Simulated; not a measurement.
**One structure type, 3 elements: Al2P3H3O9, Ga2P3H3O9, Sc2P3H3O9**

The numbers come from a DFT calculation (PBE, plane waves and PAW, scalar-relativistic, 420 eV cutoff). The cells come from the Materials Project (computed, not necessarily observed phases), with the atoms as given. Forces reach 0.2 eV/Å in them. Spin–orbit coupling is left out. All compounds take space group P6_3/m with the same Wyckoff sites and nearly the same cell shape, and differ in the element M (Al, Ga, Sc). Sites are named by their Wyckoff letter. V_zz in 10²¹ V/m².

```tsv
M	compound	source	cell edges (Å)	first shell of H on h	H on h: V_zz (η)	O on h: V_zz (η)	M on f: V_zz (η)
Al	Al2P3H3O9	MP	7.983, 7.182	1 P at 1.40 Å; also 2 O at 2.34 Å	1.74 (0.00)	9.82 (0.57)	0.19 (0.00)
Ga	Ga2P3H3O9	MP	8.065, 7.361	1 P at 1.40 Å; also 2 O at 2.33 Å	?	?	?
Sc	Sc2P3H3O9	MP	8.435, 7.805	1 P at 1.41 Å	1.70 (0.00)	8.95 (0.32)	-0.37 (0.00)
```

(1) Estimate the values withheld for Ga2P3H3O9.

Answers

(1) H on h: 1.73 (0.01); O on h: 9.49 (0.75); Ga on f: 0.90 (0.00).

Timing: 3 timed runs behind this (inputs of 34 atoms) took 56 to 95 s of wall time each, on one thread of various Arm Neoverse and Intel Xeon processors. The hosts were shared, so the times are rough. The program was a development build.
